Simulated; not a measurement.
## AlPt: equation of state with PBE

Crystal: AlPt.

```
CELL_PARAMETERS angstrom
3.09155 0.00000 0.00000
0.00000 3.09155 0.00000
0.00000 0.00000 3.09155
ATOMIC_POSITIONS crystal
Pt 0.50000 0.50000 0.50000
Al 0.00000 0.00000 0.00000
```

Measurements of this composition are mostly on another form, of space group No. 198.

| Property | Result |
| --- | --- |
| Program | unnamed code |
| Task | equation of state |
| Functional | PBE |
| Potentials or basis | built-in PAW |
| Cutoff | 420 eV |
| Density cutoff | 1680 eV |
| k mesh | 9 × 9 × 9 |
| Occupations | fermi-dirac, width 0.05 eV |
| Spin | no spin polarisation |

```yaml
Equilibrium_volume: 14.75 Å³/atom
Bulk_modulus: 185 GPa
Pressure_derivative_of_the_bulk_modulus: 4.7
```

Energy against volume, from the lowest point:
| volume (Å³/atom) | energy (meV/atom) |
| --- | --- |
| 13.888 | 32.95 |
| 14.183 | 13.73 |
| 14.478 | 3.04 |
| 14.774 | 0.00 |
| 15.069 | 3.73 |
| 15.365 | 13.52 |
| 15.660 | 28.71 |

All runs of the series together: 6.8 s on 2 threads of Intel(R) Xeon(R) Processor @ 2.70GHz (shared host).

The run has no spin-orbit coupling, so splittings on Pt are missing.
